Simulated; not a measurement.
A plane-wave DFT run (scalar-relativistic PAW potentials unless the input names others): input and command.

```yaml
crystal:
  lattice:
    - [4.6987775476, 0.0, 0.0]
    - [0.0, 4.6987775476, 0.0]
    - [0.0, 0.0, 2.9965258152]
  atoms:
    - { symbol: Ti, position: [0.0, 0.0, 0.0] }
    - { symbol: Ti, position: [0.5, 0.5, 0.5] }
    - { symbol: O, position: [0.3058030537, 0.3058030537, 0.0] }
    - { symbol: O, position: [0.1941969463, 0.8058030537, 0.5] }
    - { symbol: O, position: [0.6941969463, 0.6941969463, 0.0] }
    - { symbol: O, position: [0.8058030537, 0.1941969463, 0.5] }
basis:
  ecutwfc: "400 K"
kpoints:
  mp_grid: { grid: [6, 6, 10] }
hamiltonian:
  xc: r2scan
scf:
  occupations: { method: gaussian, width: 0.02 }
  max_iter: 50
output:
  forces: true
  eigenvalues: true
  stress: true
relax:
  adjacent_minimum: "off"
  f_tol: 0.01
  max_steps: 30
  cell: { stress_tol: 0.1, fix: [volume] }
```

```bash
dft run input.yaml --threads 2 --pin off --max-ram 5120MiB --backend cpu --events-out ev --progress --plain --runs-dir out
```

Task: What is wrong with this input?

Result: The program refuses it, because of a cutoff in the wrong unit (basis.ecutwfc: 500 → "400 K"). With the sound run's settings it is accepted.

Abridged log:
```
Error: inconsistent input (basis.ecutwfc, kpoints): the smallest per-k basis holds n_pw = 0 plane waves (k-point 1, counted from 0 among those solved) but the deck needs at least 25 band(s) per channel, and no run solves more bands than the smallest per-k basis has plane waves; raise basis.ecutwfc until the smallest per-k basis, which caps the automatic band count, holds at least 25 plane waves
```